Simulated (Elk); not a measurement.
## MoSe2 (P6_3/mmc): what TB-mBJ changes

```
CELL_PARAMETERS angstrom
3.28800 0.00000 0.00000
-1.64400 2.84749 0.00000
0.00000 0.00000 12.90000
ATOMIC_POSITIONS crystal
Mo 0.33333 0.66667 0.25000
Mo 0.66667 0.33333 0.75000
Se 0.33333 0.66667 0.62500
Se 0.66667 0.33333 0.12500
Se 0.33333 0.66667 0.87500
Se 0.66667 0.33333 0.37500
```

Unless marked otherwise, the numbers come from PBEsol, all-electron APW+lo in Elk 11.2.3 with local patches, scalar-relativistic. k mesh 6×6×2, Fermi-Dirac smearing of 0.027 eV, RKmax 7.5. Cell and positions are as listed in the database, not relaxed.

Problem. The PBEsol gap on a 8×8×2 mesh is 0.902 eV. What does the TB-mBJ potential give (8×8×2 mesh)?

Solution. 1.099 eV with c = 1.225; the least direct gap is 1.649 eV.

Problem. How do the band masses compare? Directions are Cartesian, branches that no parabola fits are left out, and branches are counted from each run's own edge, so equal numbers needn't be the same band.

Solution. PBEsol:

| Quantity | Value |
| --- | --- |
| Band gap | 0.9023 eV |

```tsv
side	k a (r.l.u.)	k b (r.l.u.)	k c (r.l.u.)	direction	number	level from edge (eV)	band mass (mₑ)
valence	0	0	0	x	2	-0.875	0.409
valence	0	0	0	z	1	0	-1.29
valence	0	0	0	x+y	2	-0.875	0.409
```

TB-mBJ:

| Quantity | Value |
| --- | --- |
| Band gap | 1.099 eV |

| side | k a (r.l.u.) | k b (r.l.u.) | k c (r.l.u.) | direction | number | level from edge (eV) | band mass (mₑ) |
| --- | --- | --- | --- | --- | --- | --- | --- |
| valence | 0 | 0 | 0 | x | 2 | -0.965 | 0.43 |
| valence | 0 | 0 | 0 | z | 1 | 0 | -1.22 |
| valence | 0 | 0 | 0 | x+y | 2 | -0.965 | 0.43 |

Known limits: no spin-orbit coupling on heavy atoms; the listed cell is idealised, measured hot or off later refinements; the k mesh misses the point K, so gaps read on it can be too wide; TB-mBJ has no energy functional, levels alone carry meaning; semilocal gaps are low, and what follows the gap (onsets, screening, light masses) shifts with it; this read-out of Elk was held against a second program or published values on a few crystals only; TB-mBJ tends to narrow bands, so its masses often come out heavy.

Time and hardware: 5 timed runs behind this (inputs of 6 atoms) took 30 to 59 s of wall time each (median 58 s), on 2 threads of Arm Neoverse N1. Launch command: `OMP_NUM_THREADS=2 elk`. The hosts were shared with other jobs.
